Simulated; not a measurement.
**BP: a test of stability by relaxation**

The task, for BP: break the symmetry and see whether a relaxation comes back.

Computed with an electronic-structure code (DFT r2SCAN, scalar-relativistic, plane waves, PAW, unless a step's input says otherwise).

2 further runs of the same task are left out: 2 set aside as unsound or not needed.

## 1. Starting point

Symmetry: F-43m, No. 216, cubic system. Conventional cell: a = 4.537 Å, b = 4.537 Å, c = 4.537 Å, α = 90.00°, β = 90.00°, γ = 90.00°. B (site symmetry -43m) is surrounded by 4 P at 1.96 Å. Around P (site symmetry -43m) lie 4 B at 1.96 Å.

Coordinates:

```
CELL_PARAMETERS angstrom
4.53653 0.00000 0.00000
0.00000 -4.53653 0.00000
0.00000 0.00000 -4.53653
ATOMIC_POSITIONS crystal
B 0.00000 0.00000 0.00000
B 0.50000 0.50000 0.00000
B 0.50000 0.00000 0.50000
B 0.00000 0.50000 0.50000
P 0.75000 0.75000 0.75000
P 0.25000 0.25000 0.75000
P 0.25000 0.75000 0.25000
P 0.75000 0.25000 0.25000
```

It is built from the cell relaxed beforehand with the same method (11.67 Å³/atom).

## 2. Zero of the scan

input.yaml reads:

```yaml
crystal:
  lattice:
    - [4.5365336284, 0.0, 0.0]
    - [0.0, -4.5365336284, 0.0]
    - [0.0, 0.0, -4.5365336284]
  atoms:
    - { symbol: B, position: [0.0, 0.0, 0.0] }
    - { symbol: B, position: [0.5, 0.5, 0.0] }
    - { symbol: B, position: [0.5, 0.0, 0.5] }
    - { symbol: B, position: [0.0, 0.5, 0.5] }
    - { symbol: P, position: [0.75, 0.75, 0.75] }
    - { symbol: P, position: [0.25, 0.25, 0.75] }
    - { symbol: P, position: [0.25, 0.75, 0.25] }
    - { symbol: P, position: [0.75, 0.25, 0.25] }
basis:
  ecutwfc: 500
kpoints:
  mp_grid: { grid: [6, 6, 6] }
hamiltonian:
  xc: r2scan
scf:
  occupations: { method: gaussian, width: 0.05 }
output:
  forces: true
  stress: true
  eigenvalues: true
```

On the command line:

```
> dft run input.yaml --threads 1 --pin off --max-ram 2560MiB --backend cpu --events-out ev --progress --plain --runs-dir out
```

What it wrote, cut to the lines that bear on the results:

```text
Warning: RAYON_NUM_THREADS=1 ignored (pool sized by the plan → 1); use --threads N
[...]
Pseudopotentials: kind: paw
Pseudopotential: B, paw, valence charge 3, recommended cutoff 500 eV (meta_gga), B.paw
Pseudopotential: P, paw, valence charge 5, recommended cutoff 500 eV (meta_gga), P.paw
Functional definition: r2SCAN
[...]
Crystal: 8 atoms, lattice volume = 93.362 Å³
Basis set: ecut = 500 eV, 2373 PW (Γ), exchange–correlation on 144×144×144 points (64 copies of the dense FFT grid, shifted against one another)
Bands: 24, of which v1, the nominal top of the filled ones, is band 16 counted from 1 (15 counted from 0)
Symmetry: 96 space group operations
Space group: F-43m (ITA 216), of the structure as read, at distance tolerance 4.5e-5 Å
k-points: 20 of 216 (time reversal used)
[...]
SCF iter   1: F=—  HF=-3666.605625 eV  |F-HF|=—  |Δ(HF+E_count)|=         —  Δρ=4.36e-3  dr2=8.79e-3  dr2_τ=5.26e-1  ethr=1.77e-3  ⟨swp⟩=6.9  Hψ=2794  notcnv=0  defer=2
[...]
SCF iter   6: F=-3666.749260 eV  HF=-3666.749260 eV  |F-HF|=1.37e-8  |Δ(HF+E_count)|=   8.67e-8  Δρ=8.47e-6  dr2=3.62e-8  dr2_τ=4.05e-9  ethr=3.13e-10  ⟨swp⟩=9.9  Hψ=2290  notcnv=0
[...]
SCF converged after 6 iterations
Free energy (F): -3666.749260 eV
[...]
E sigma→0 (E₀):  -3666.749260 eV
Fermi energy:    9.952215 eV
[...]
--- Forces (eV/Å), atoms counted from 1 ---
  atom   1  B      0.00000000     0.00000000     0.00000000
  atom   2  B      0.00000000     0.00000000    -0.00000000
  atom   3  B      0.00000000     0.00000000     0.00000000
  atom   4  B      0.00000000     0.00000000    -0.00000000
  atom   5  P     -0.00000000    -0.00000000     0.00000000
  atom   6  P     -0.00000000    -0.00000000     0.00000000
  atom   7  P     -0.00000000    -0.00000000    -0.00000000
  atom   8  P     -0.00000000    -0.00000000     0.00000000
[...]
--- Stress (GPa, compression-positive) ---
       -0.000849       0.000000      -0.000000
       -0.000000      -0.000849      -0.000000
       -0.000000       0.000000      -0.000849
  P = ⅓ Tr σ = -0.0008 GPa (-0.008 kbar)
--- Band table (eV; the first three rows and the last of 20) ---
  k-point 0: bands = ["-7.0382", "-1.8699", "-1.8699", "-1.8699", "0.0985", "0.0985", "0.0985", "4.8878", "4.8878", "4.8878", "4.8878", "4.8878", "4.8878", "9.2476", "9.2476", "9.2476", "10.7482", "10.7482", "10.7482", "11.1413", "11.1413", "11.1413", "12.8492"]
[...]
```

Wall time 8.8 s (1 thread of Intel Xeon Platinum 8259CL at 2.50GHz (Skylake/Cascade Lake), shared host); peak memory 0.55 GiB.

The cell is repeated 4 times, 8 atoms in all. Reference values: F = -3666.7493 eV; pressure 0.00 GPa; largest force 0.000 eV/Å; gap on the mesh 1.41 eV.

## 3. Breaking the symmetry

All atoms moved at random, sigma 0.25 Å a component. Displacements in the unstrained cell, with the mean shift removed:

| atom | ux (Å) | uy (Å) | uz (Å) |
| --- | --- | --- | --- |
| B1 | 0.098 | -0.234 | 0.459 |
| B2 | 0.197 | 0.105 | -0.421 |
| B3 | -0.097 | 0.122 | -0.010 |
| B4 | -0.074 | -0.101 | 0.105 |
| P5 | -0.337 | -0.143 | -0.370 |
| P6 | 0.077 | 0.106 | -0.304 |
| P7 | 0.073 | 0.182 | 0.079 |
| P8 | 0.063 | -0.036 | 0.462 |

## 4. The disturbed cell, one point

input.yaml reads:

```yaml
crystal:
  lattice:
    - [4.5365336284, 0.0, 0.0]
    - [0.0, -4.5365336284, 0.0]
    - [0.0, 0.0, -4.5365336284]
  atoms:
    - { symbol: B, position: [0.0216077285, 0.051681869, -0.1011138262] }
    - { symbol: B, position: [0.5434299793, 0.4768205125, 0.092886956] }
    - { symbol: B, position: [0.4785679357, -0.026895345, 0.5021238603] }
    - { symbol: B, position: [-0.0163472203, 0.5222701369, 0.476873286] }
    - { symbol: P, position: [0.6757284038, 0.7815361908, 0.8315498347] }
    - { symbol: P, position: [0.2669150372, 0.2267051281, 0.8169478008] }
    - { symbol: P, position: [0.2661425632, 0.7099448275, 0.2325425135] }
    - { symbol: P, position: [0.7639555726, 0.2579366801, 0.1481895749] }
basis:
  ecutwfc: 500
kpoints:
  mp_grid: { grid: [6, 6, 6] }
hamiltonian:
  xc: r2scan
scf:
  occupations: { method: gaussian, width: 0.05 }
output:
  forces: true
  stress: true
  eigenvalues: true
```

On the command line:

```
> dft run input.yaml --threads 1 --pin off --max-ram 2560MiB --backend cpu --events-out ev --progress --plain --runs-dir out
```

What it wrote, cut to the lines that bear on the results:

```text
Warning: RAYON_NUM_THREADS=1 ignored (pool sized by the plan → 1); use --threads N
[...]
[... 4 set-up lines as earlier in the session ...]
[...]
Crystal: 8 atoms, lattice volume = 93.362 Å³
Basis set: ecut = 500 eV, 2373 PW (Γ), exchange–correlation on 144×144×144 points (64 copies of the dense FFT grid, shifted against one another)
Bands: 24, of which v1, the nominal top of the filled ones, is band 16 counted from 1 (15 counted from 0)
Symmetry: 1 space group operations
Space group: P1 (ITA 1), of the structure as read, at distance tolerance 4.5e-5 Å
k-points: 112 of 216 (time reversal used)
[...]
SCF converged after 7 iterations
Free energy (F): -3651.133373 eV
[...]
E sigma→0 (E₀):  -3651.132788 eV
Entropy (-TS):   -0.001169 eV (-0.146 meV/atom)
Fermi energy:    9.445284 eV
[...]
--- Forces (eV/Å), atoms counted from 1 ---
  atom   1  B    -17.71244183    13.42300136    -7.88664748
  atom   2  B    -13.84886123   -12.52323115     6.79487303
  atom   3  B      0.14177306    -0.83315538    -0.33458599
  atom   4  B     -0.39961553     1.17326406    -0.91276355
  atom   5  P      3.83198201     0.26281185     5.17400899
  atom   6  P     16.27589080   -12.91203012    11.37488386
  atom   7  P     -2.87675793    -3.08789029    -3.72327391
  atom   8  P     14.58814631    14.49719573   -10.48646951
[...]
--- Stress (GPa, compression-positive) ---
       68.790133       5.960560       6.143502
        5.960558      49.468590     -16.396952
        6.143503     -16.396952       1.394779
  P = ⅓ Tr σ = 39.8845 GPa (398.845 kbar)
--- Band table (eV; the first three rows and the last of 112) ---
[... band rows left out ...]
[...]
```

Run time: 51 s. Hardware: 1 thread of Intel Xeon Platinum 8259CL at 2.50GHz (Skylake/Cascade Lake), shared host; peak memory 0.69 GiB.

## 5. Relaxation of the disturbed structure

Changes to input.yaml since step 4:

```diff
@@ -26 +26,5 @@
   eigenvalues: true
+relax:
+  adjacent_minimum: "off"
+  f_tol: 0.01
+  max_steps: 80
```

On the command line:

```
> dft run input.yaml --threads 1 --pin off --max-ram 2560MiB --backend cpu --events-out ev --progress --plain --runs-dir out
```

What it wrote, cut to the lines that bear on the results:

```text
Warning: output.stress: scf.convergence.dr2_threshold = 1e-7 eV (the SCF's general default) is looser than the 8e-10 eV advised for a printed stress (1e-10 eV for each atom of the cell: 8). What an SCF threshold leaves in a stress goes as its square root, and in the free energy as the [...]
Warning: RAYON_NUM_THREADS=1 ignored (pool sized by the plan → 1); use --threads N
[...]
[... 4 set-up lines as earlier in the session ...]
[...]
Crystal: 8 atoms, lattice volume = 93.362 Å³
Basis set: ecut = 500 eV, 2373 PW (Γ), exchange–correlation on 144×144×144 points (64 copies of the dense FFT grid, shifted against one another)
Bands: 24, of which v1, the nominal top of the filled ones, is band 16 counted from 1 (15 counted from 0)
[... 2 set-up lines as earlier in the session ...]
[...]
--- Stress (GPa, compression-positive) ---
       -0.000394       0.000089      -0.000015
        0.000089      -0.000394       0.000065
       -0.000015       0.000065      -0.000394
  P = ⅓ Tr σ = -0.0004 GPa (-0.004 kbar)
--- Band table (eV; the first three rows and the last of 112) ---
[... band rows left out ...]
[...]
--- Relaxed structure (7 steps of the walk, 7 accepted, 0 SCFs on fresh bases) ---
  F+E_penalty+E_count = -3666.74926014 eV   max|allowed force component| = 1.272e-4 eV/Å
  atoms:
    - { symbol: B, position: [-6.486490227401473e-7, -1.0800660761007971e-7, -2.127075471355555e-6] }
    - { symbol: B, position: [0.49999910510334017, 0.5000000634597968, 2.6716926328593362e-6] }
    - { symbol: B, position: [0.5000002822301699, 7.572920082111985e-9, 0.499999836228902] }
    - { symbol: B, position: [6.09945806434264e-7, 0.499999994212396, 0.5000004918185192] }
    - { symbol: P, position: [0.749999011083424, 0.7500000432581571, 0.7500003045275448] }
    - { symbol: P, position: [0.25000123016616754, 0.2500013971823682, 0.7499990271601046] }
    - { symbol: P, position: [0.24999918496375115, 0.7500000336031353, 0.2500000301870008] }
    - { symbol: P, position: [0.7500012251563631, 0.24999856861783365, 0.24999976546076674] }
```

Wall time 6.3 min (1 thread of Intel Xeon Platinum 8259CL at 2.50GHz (Skylake/Cascade Lake), shared host); peak memory 0.73 GiB.

Step by step:

| step | energy from step 1 (eV/cell) | largest force component (eV/Å) |
| --- | --- | --- |
| 1 | 0.0000 | 17.7121 |
| 2 | -8.5869 | 8.2676 |
| 3 | -13.9715 | 4.3320 |
| 4 | -15.4349 | 1.5685 |
| 5 | -15.6159 | 0.0106 |
| 6 | -15.6159 | 0.0106 |
| 7 | -15.6159 | 0.0001 |

Step 1 is the start.

## 6. Summary of results

| quantity | value |
| --- | --- |
| cost of the disturbance | 1952.0 meV/atom |
| end of the relaxation, from the reference | +0.0 meV/atom |
| final space group | F-43m (tolerance 0.05 Å; reference F-43m) |

**Reading.** It comes back to the reference (within 1.5 meV/atom), so the structure resists this disturbance. Where forces pass 15 eV/Å atoms stand far too close, the PAW spheres overlap strongly and those numbers are rough.
